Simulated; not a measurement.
A vibration from a frozen displacement in Li3ClO

The calculation used an electronic-structure code, DFT PBE, scalar-relativistic, plane waves, PAW. Cutoff 420 eV, Γ-centred 6×6×6 k-points, Gaussian smearing of 0.05 eV. No spin polarisation. Energies are free energies at this smearing, counted from the undisturbed cell; pressure is positive in compression.

Zero of the scan (as given, not relaxed at this level; it stands at -0.9 GPa, and it needn't be the usual structure):

```
Li Cl O
1.0
     3.90834    0.00000    0.00000
     0.00000    3.90834    0.00000
     0.00000    0.00000    3.90834
Li Cl O
3 1 1
Direct
  0.00000 0.50000 0.50000
  0.50000 0.00000 0.50000
  0.50000 0.50000 0.00000
  0.00000 0.00000 0.00000
  0.50000 0.50000 0.50000
```

Every Cl atom is moved by x along the Cartesian unit vector (0.000, 1.000, 0.000); the cell and all other atoms stay fixed. The cell's volume is 59.70 Å³; the moved atoms weigh 35.450 u together and the others 36.819 u. Some rows repeat others by symmetry and weren't run.

```csv
x (Å),ΔE (meV/cell),total force on the moved atoms along the move (eV/Å),pressure (GPa)
-0.5000,238.10,1.0154,1.2270
-0.4375,179.39,0.8644,0.7272
-0.3750,129.87,0.7218,0.2968
-0.2500,56.33,0.4598,-0.3563
-0.1250,13.86,0.2230,-0.7436
0.0000,0.00,0.0000,-0.8715
0.1250,13.86,-0.2230,-0.7436
0.2500,56.33,-0.4598,-0.3563
0.3750,129.87,-0.7218,0.2968
0.4375,179.39,-0.8644,0.7272
0.5000,238.10,-1.0154,1.2270
```

Task: What frequency belongs to this motion?

Result: The force constant is k = −dF/dx = 1.784 eV/Å², from the parabola through x = -0.1250, 0 and 0.1250. In every cell the moved atoms swing against the rest, so the mass is μ = m₁m₂/(m₁ + m₂) = 18.061 u, and ν̃ = 521.5 cm⁻¹ × √(|k|/μ) = 164 cm⁻¹. The pattern needn't be a normal mode: ν̃² is then a weighted mean of the squared nonzero frequencies at the zone centre of this cell, taken without macroscopic field, so it lies between the lowest and the highest of them.

Task: How far does the harmonic law reach?

Result: At x = -0.500 Å, kx²/2 = 223.00 meV against the computed 238.10 meV (+6.8 %): the well is still close to harmonic there.

Task: The pressure changes with x². What does that say about the frequency under compression?

Result: With E = k(V)x²/2, k ∝ V^(−2γ) and x scaling with the cell as V^(1/3), P − P0 = −∂E/∂V = (2γ − 2/3) ΔE/V. At x = 0.2500 Å, V(P − P0) = 59.70 × 0.51523 / 160.2 eV = 191.99 meV and ΔE = 56.33 meV, so γ = 1/3 + V(P − P0)/(2ΔE) = 2.04. This is the Grüneisen parameter of the motion under uniform scaling of the cell: shrinking the cell evenly by 1 % in volume raises the frequency by about 2.04 %.

Cost: 6 of the runs behind this (PBE single point; inputs of 5 atoms) took 1.6 to 4.5 s of wall time each (median 4.4 s), on one thread (processor not recorded). Launch command: `dft run input.yaml --threads 1 --pin off --max-ram 1228MiB --backend cpu --events-out ev --progress --plain --runs-dir out`. The program was a development build.
